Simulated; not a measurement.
# Ga2AsP: the cost of one run

Computed with an electronic-structure code (DFT PBEsol, scalar-relativistic, plane waves, PAW, unless a step's input says otherwise).

2 further runs of the same task are left out: 2 set aside as unsound or not needed.

## 1. The structure to begin with

The structure is trigonal, space group R3m (No. 160). The conventional cell has a = 3.922 Å, b = 3.922 Å, c = 19.228 Å, α = 90.00°, β = 90.00°, γ = 120.00°. Ga (site symmetry 3m) has 3 P at 2.39 Å and 1 As at 2.45 Å as nearest neighbours. Ga (site symmetry 3m) has 1 P at 2.36 Å and 3 As at 2.42 Å as nearest neighbours. P (site symmetry 3m) is surrounded by 4 Ga at 2.36 to 2.39 Å. As (site symmetry 3m) has 4 Ga at 2.42 to 2.45 Å as nearest neighbours.

Coordinates:

```cif
data_structure
_symmetry_space_group_name_H-M 'P 1'
_symmetry_Int_Tables_number 1
_cell_length_a 6.7975
_cell_length_b 6.7975
_cell_length_c 6.7975
_cell_angle_alpha 33.536
_cell_angle_beta 33.536
_cell_angle_gamma 33.536
_cell_volume 85.38
loop_
_atom_site_label
_atom_site_type_symbol
_atom_site_fract_x
_atom_site_fract_y
_atom_site_fract_z
_atom_site_occupancy
Ga1 Ga 0.99751 0.99751 0.99751 1
Ga2 Ga 0.50258 0.50258 0.50258 1
P1 P 0.62511 0.62511 0.62511 1
As1 As 0.12480 0.12480 0.12480 1
```

It goes back to an entry of the Materials Project, which need not be the stable form.

It is the result of an earlier relaxation at this level (volume 21.35 Å³/atom; gap on the mesh: 0.96 eV).

## 2. Optical spectrum

input.yaml reads:

```yaml
crystal:
  lattice:
    - [1.961022287, 1.1321967453, 6.4092213334]
    - [-1.961022287, 1.1321967453, 6.4092213334]
    - [0.0, -2.2643934905, 6.4092213334]
  atoms:
    - { symbol: Ga, position: [0.9975072168, 0.9975072168, 0.9975072168] }
    - { symbol: Ga, position: [0.5025834838, 0.5025834838, 0.5025834838] }
    - { symbol: P, position: [0.6251099324, 0.6251099324, 0.6251099324] }
    - { symbol: As, position: [0.124799357, 0.124799357, 0.124799357] }
basis:
  ecutwfc: 420
kpoints:
  mp_grid: { grid: [12, 12, 12] }
hamiltonian:
  xc: pbesol
scf:
  occupations: { method: gaussian, width: 0.01 }
  n_extra_bands: 16
output:
  eigenvalues: true
  optics: { e_range: [0, 14], sigma: 0.1, nscf_kmesh: { grid: [12, 12, 12] } }
checkpoint:
  read: start.run
  write: ck
  compress: false
  write_wavefunctions: false
  write_every: 100000
```

The run is started by

```bash
$ dft run input.yaml --threads 2 --pin off --max-ram 6144MiB --backend cpu --events-out ev --progress --plain --runs-dir out
```

Q: Estimate wall time and peak memory on 2 threads of Arm Neoverse V1, shared host.

About 5.5 min, with a peak of 2 GiB.
